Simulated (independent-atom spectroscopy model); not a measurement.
**Simulated characterisation of YOs₂**

Density 14.469 g/cm³ (from a DFT-relaxed cell); formula mass 469 g/mol; mass fractions Y 18.9 %, Os 81.1 %.

**Neutron scattering length density.** Computed from tabulated neutron scattering lengths and cross sections; absorption goes as the wavelength, and magnetic scattering is left out.

Wavelength 1.798 Å.

- Scattering length density: 5.41 × 10⁻⁶ Å⁻²
- Critical q: 0.0165 Å⁻¹
- Absorption coefficient: 0.618 cm⁻¹
- Incoherent coefficient: 0.0139 cm⁻¹
- N × coherent cross section (no crystal structure): 0.675 cm⁻¹
- 1/e length, absorption and incoherent: 15.8 mm
- X-ray scattering length density at Cu Kα (rₑNΣf₁, Henke): 94.9 × 10⁻⁶ Å⁻²

**Ion backscattering.** Simulated ion backscattering from a thin film (Rutherford cross sections with L'Ecuyer screening, mean atomic weights, no energy loss or resonances); ideal resolution, and atoms about as light as the ion give no peak.

Conditions: 2 MeV ⁴He ions, scattering angle 170°.

```tsv
energy (keV)	assignment	relative intensity	kinematic factor	cross section (b/sr)
1672	Y	13.2	0.8362	1.98
1840	Os	100.0	0.9199	7.47
```
